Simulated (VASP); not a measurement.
## BiClO: band structure with TPSS

The system is BiClO.

```
CELL_PARAMETERS angstrom
3.88551 0.00000 0.00000
0.00000 3.88551 0.00000
0.00000 0.00000 7.34890
ATOMIC_POSITIONS crystal
Bi 0.00000 0.50000 0.67096
Bi 0.50000 0.00000 0.32904
Cl 0.50000 0.00000 0.85280
Cl 0.00000 0.50000 0.14720
O 0.50000 0.50000 0.50000
O 0.00000 0.00000 0.50000
```

```yaml
Program: VASP 6.6.1
Task: band structure
Functional: TPSS
Potentials_or_basis: VASP PAW PBE potentials, release 64 (Bi_d, Cl, O)
Cutoff: 520 eV
k_mesh: 7 × 7 × 4
Occupations: fermi-dirac, width 0.05 eV
Spin: no spin polarisation
Further_INCAR_settings: ALGO = Normal; EDIFF = 1e-07; NBANDS = 37
```

```json
{"Pressure": "2.5 GPa", "Largest force": "0.332 eV/Å", "Band gap on the k mesh": "2.68 eV, indirect (least direct gap 3.06 eV)", "Band gap along the path": "2.67 eV, indirect (least direct gap 3.06 eV)"}
```

Forces on the atoms (eV/Å):
```
Bi   0.000  0.000  0.332
Bi   0.000  0.000 -0.332
Cl   0.000  0.000 -0.047
Cl   0.000  0.000  0.047
O    0.000  0.000  0.000
O    0.000  0.000  0.000
```

Stress tensor (GPa, compression positive):
```
2.62 0.00 0.00
0.00 2.62 0.00
0.00 0.00 2.16
```

Levels at the corners of the path, in eV from the valence-band top:
```csv
point,band 26,band 27,band 28,band 29,band 30,band 31
Γ,-1.12,-1.02,-0.78,3.20,3.93,5.53
X,-0.99,-0.09,-0.09,4.74,4.74,5.44
X,-0.99,-0.09,-0.09,4.74,4.74,5.44
M,-0.78,-0.67,-0.67,4.23,4.23,6.06
M,-0.78,-0.67,-0.67,4.23,4.23,6.06
Γ,-1.12,-1.02,-0.78,3.20,3.93,5.53
Γ,-1.12,-1.02,-0.78,3.20,3.93,5.53
Z,-0.87,-0.45,-0.38,2.67,3.14,5.55
Z,-0.87,-0.45,-0.38,2.67,3.14,5.55
R,-0.76,-0.09,-0.09,4.54,4.54,5.52
R,-0.76,-0.09,-0.09,4.54,4.54,5.52
A,-1.50,-0.67,-0.67,4.62,4.62,6.27
A,-1.50,-0.67,-0.67,4.62,4.62,6.27
Z,-0.87,-0.45,-0.38,2.67,3.14,5.55
X,-0.99,-0.09,-0.09,4.74,4.74,5.44
R,-0.76,-0.09,-0.09,4.54,4.54,5.52
M,-0.78,-0.67,-0.67,4.23,4.23,6.06
A,-1.50,-0.67,-0.67,4.62,4.62,6.27
```

Wall time 13 min on 1 thread of Intel(R) Xeon(R) 6975P-C (Granite Rapids), with other jobs on the host, peak memory 0.33 GiB.

Caveat: the PAW data sets were made with another functional, which shifts forces and pressure a little; spin-orbit coupling is left out, which as a rule narrows the gap of such compounds by several tenths of an eV. TPSS opens gaps a little over a GGA but as a rule still falls short of measured ones.
